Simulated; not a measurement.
## Mo$_{2}$N (I4_1/amd): electronic heat capacity and spin susceptibility from the density of states

Computed with DFT r2SCAN, scalar-relativistic, plane waves, PAW.

Cutoff 500 eV; k points 12×12×12 on the computed 6-atom cell (Γ-centred); Gaussian smearing, width 0.10 eV; no spin polarisation.

Relaxed cell: I4_1/amd, a = 4.254 Å, b = 4.254 Å, c = 7.929 Å, α = 90.00°, β = 90.00°, γ = 90.00°, 6 atoms in the primitive cell. Whether it is the stable form of this composition wasn't checked.

The density of states at the Fermi level is 4.197 states/eV in the cell of 6 atoms (2 formula units; both spins, tetrahedra on a 18×18×18 mesh).

Task: What Sommerfeld coefficient and Pauli susceptibility does this give?

Result: Per formula unit N(E_F) = 2.098 states/eV. γ = (π²/3) k_B² N(E_F) N_A = 2.357 mJ/(mol K²) per state/eV, so γ = 4.9 mJ/(mol K²), a mole of formula units. χ_P = μ_B² N(E_F) N_A = 3.23×10⁻⁵ emu/mol per state/eV gives 6.8×10⁻⁵ emu/mol. This is the bare band result: a measured γ of the same phase is as a rule larger by a factor 1 + λ from phonons and spin fluctuations, the spin part of χ is larger by the Stoner factor, and a measured χ also holds orbital and core terms. N(E_F) at one energy is sensitive to the mesh where the density of states has sharp peaks.

A ferromagnetic start lost its moments in a first run, so spin was left out; other magnetic orders weren't tried.

Cost: 1 run of about 3.1 core-minutes, on Intel Xeon Platinum 8488C (Sapphire Rapids) (shared hosts).